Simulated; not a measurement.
**MgCl₂ (P-4m2), stationary points along a deformation path**

Computed with an electronic-structure code, DFT PBEsol, scalar-relativistic, plane waves, PAW. Cutoff 420 eV, Γ-centred 6×6×6 k-points, Gaussian smearing of 0.05 eV. No spin polarisation. Energies are free energies at this smearing, counted from the undisturbed cell; pressure is positive in compression.

The undisturbed cell (as given, not relaxed at this level; it stands at -0.9 GPa; this form isn't the usual structure):

```xyz
3
Lattice="3.9335 0.0000 0.0000 0.0000 3.9335 0.0000 0.0000 0.0000 5.6643" Properties=species:S:1:pos:R:3 pbc="T T T"
Mg    1.9667    1.9667    0.0000
Cl    0.0000    1.9667    1.3310
Cl    1.9667    0.0000    4.3334
```

The cell holds layers and no dispersion correction was added, so their binding is poorly described.

At fixed volume and fractional coordinates, lengths along (0.000, 0.000, 1.000) are scaled against those across it; ρ is that ratio over its starting value. V = 29.213 Å³/atom. Δσ is the stress along the axis less the mean stress across it (compression positive).

| ρ | ΔE (meV/atom) | Δσ (GPa) | space group |
| --- | --- | --- | --- |
| 0.800 | 40.1 | 2.43 | P-4m2 |
| 0.850 | 24.2 | 1.91 | P-4m2 |
| 0.920 | 8.9 | 1.26 | P-4m2 |
| 0.960 | 3.4 | 0.88 | P-4m2 |
| 1.000 | 0.0 | 0.47 | P-4m2 |
| 1.050 | -1.2 | -0.10 | P-4m2 |
| 1.100 | 1.2 | -0.76 | P-4m2 |
| 1.200 | 17.4 | -2.42 | P-4m2 |
| 1.300 | 50.8 | -4.57 | P-4m2 |

Question: How does the stress give the slope of the energy, and where is the energy stationary?

Answer: Along the path d ln(length) is 2/3 d ln ρ on the axis and −1/3 d ln ρ across it, so dE/d ln ρ = −(2/3) V Δσ: the energy falls with ρ where Δσ is positive. Δσ vanishes or changes sign between ρ = 1.000 and 1.050, a minimum (near 1.04 by linear interpolation). Pairs of stationary points between two samples would go unseen, and could change a minimum read from distant neighbours into a maximum.

Question: Integrate that slope from ρ = 1 to 1.200 by the trapezoid rule.

Answer: With V/N in Å³ and 1 eV/Å³ = 160.2 GPa the slopes at ρ = 1.000, 1.050, 1.100, 1.200 are -58, 12, 92, 294 meV/atom per unit of ln ρ. The steps add (-1.1) + 2.4 + 16.8 = 18.1 meV/atom, against 17.4 from the energies; the trapezoid rule misses the curvature of the slope within each step.

Question: Is the start the lowest point of the path?

Answer: No: ρ = 1.050 lies 1.2 meV/atom lower, with no sampled rise above the start on the way. Volume and inner coordinates are held, so a relaxed structure there would lie lower still.

Forces appear on the atoms along this scan, and letting them relax would lower the energy and soften the response.

Timing: 9 of the runs behind this (PBEsol single point; inputs of 3 atoms) took 4.5 to 5.4 s of wall time each (median 4.8 s), on one thread (processor not recorded). Launch command: `dft run input.yaml --threads 1 --pin off --max-ram 1228MiB --backend cpu --events-out ev --progress --plain --runs-dir out`. The program was a development build.
